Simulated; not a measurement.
Crystal: Si.

```
CELL_PARAMETERS angstrom
-1.62691 1.62691 1.32033
1.62691 -1.62691 1.32033
1.62691 1.62691 -1.32033
ATOMIC_POSITIONS crystal
Si 0.00000 0.00000 0.00000
```

This isn't the form of Si at room conditions, which is diamond.

| Property | Result |
| --- | --- |
| Program | unnamed code |
| Task | relaxation of cell and atoms |
| Functional | RPBE |
| Dispersion | D3(BJ) |
| Potentials or basis | built-in PAW |
| Cutoff | 420 eV (not typed: the program's choice for these potentials) |
| k mesh | 13 × 13 × 13 |
| Occupations | fermi-dirac, width 0.05 eV |
| Spin | no spin polarisation |

At the start: volume 13.98 Å³/atom.

Question: Where does the relaxation end?

Answer: It ends after 8 steps and the volume is 11.58 Å³/atom (-17.2 %); space group I4/mmm (No. 139, to 0.05 Å).

Step by step:
| step | energy change (eV) | largest force (eV/Å) | volume (Å³) |
| --- | --- | --- | --- |
| 1 | 0.0000 | 0.0000 | 13.98 |
| 2 | -0.1802 | 0.0000 | 12.21 |
| 3 | -0.1906 | 0.0000 | 11.24 |
| 4 | -0.1985 | 0.0000 | 11.62 |
| 5 | -0.1987 | 0.0000 | 11.60 |
| 6 | -0.1987 | 0.0000 | 11.58 |
| 7 | -0.1987 | 0.0000 | 11.58 |
| 8 | -0.1986 | 0.0000 | 11.58 |

Final structure:
```
Si
1.0
    -1.51416    1.51416    1.26234
     1.51416   -1.51416    1.26234
     1.51416    1.51416   -1.26234
Si
1
Direct
  0.00000 0.00000 0.00000
```

Caveat: the volume moved by over 15 %; the plane-wave basis is chosen anew once the cell has moved, so the energies of steps on either side of that aren't comparable; pairwise dispersion overbinds metals, which lowers pressure and volume; the PAW data sets come from PBE, with cores solved anew for the run's functional, which leaves a small shift of forces and pressure.

Run time: the RPBE+D3(BJ) cell relaxation behind this took 6.3 s on 2 threads of Arm Neoverse V2, with a peak memory of 0.28 GiB. Command: `dft run input.yaml --threads 2 --pin off --max-ram 5632MiB --backend cpu --events-out ev --progress --plain --runs-dir out`. The host was shared with other jobs. The program was a development build.
